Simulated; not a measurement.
The system is EuNi2Ge2.

```
Eu Ge Ni
1.0
    -2.05315    2.05315    5.02463
     2.05315   -2.05315    5.02463
     2.05315    2.05315   -5.02463
Eu Ge Ni
1 2 2
Cartesian
  0.0000 0.0000 0.0000
  0.0000 0.0000 3.6652
  0.0000 0.0000 6.3840
  0.0000 2.0531 2.5123
  2.0531 0.0000 2.5123
```

The cell is a database's computed one.

- Program: an electronic-structure code
- Task: single point
- Functional: PBEsol
- Potentials or basis: built-in PAW
- Cutoff: 420 eV (not typed: the program's choice for these potentials)
- k mesh: 9 × 9 × 9
- Occupations: fermi-dirac, width 0.05 eV
- Spin: collinear spin, ferromagnetic start
- Starting moments: [7.0, 0.0, 0.0, 1.0, 1.0] μB

On this cell: pressure -3.2 GPa; largest force 0.094 eV/Å; net moment 6.87 μB per cell; site moments Eu +6.63; Ge -0.01; Ni +0.02 μB; band gap on the k mesh none (metal or under the smearing width).

The same run follows on a disturbed copy (atoms moved at random, drawn with an rms of 0.05 Å):

```xyz
5
Lattice="-2.0531 2.0531 5.0246 2.0531 -2.0531 5.0246 2.0531 2.0531 -5.0246" Properties=species:S:1:pos:R:3 pbc="T T T"
Eu   -0.0148   -0.0155    0.0163
Ge    0.0110   -0.0256    3.6352
Ge   -0.0440   -0.0001    6.3801
Ni    0.0381    2.0121    2.5513
Ni    2.0975    0.0003    2.5041
```

Task: What changes?

Result: The energy (extrapolated to zero smearing) moves by +8.8 meV/atom; pressure -2.7 GPa; largest force 0.602 eV/Å; net moment 6.87 μB per cell; site moments Eu +6.63; Ge -0.01; Ni +0.02 μB; band gap on the k mesh none (metal or under the smearing width).

Forces in eV/Å, atoms in the order of the input:
```
Eu   0.047  0.007 -0.073
Ge   0.167 -0.097  0.433
Ge   0.586 -0.042 -0.060
Ni  -0.527  0.123 -0.265
Ni  -0.274  0.010 -0.035
```

Stress tensor (GPa, compression positive):
```
-2.89  0.03 -0.39
 0.03 -2.16 -0.32
-0.39 -0.32 -3.00
```

Caveats: spin-orbit coupling is left out, which moves the levels of the heavy elements; without U or exact exchange the f levels are misplaced, which can close gaps and shift moments and volumes; the PAW data sets come from PBE, with cores solved anew for the run's functional, which leaves a small shift of forces and pressure.

Of two timed runs behind this (PBEsol single point; inputs of 5 atoms), the shorter took 64 s of wall time and the longer 6.8 min, on one thread of Intel Xeon at 2.3 GHz. Launch command: `dft run input.yaml --threads 1 --pin off --max-ram 3584MiB --backend cpu --events-out ev --progress --plain --runs-dir out`. The hosts were shared, and the program was a development build.
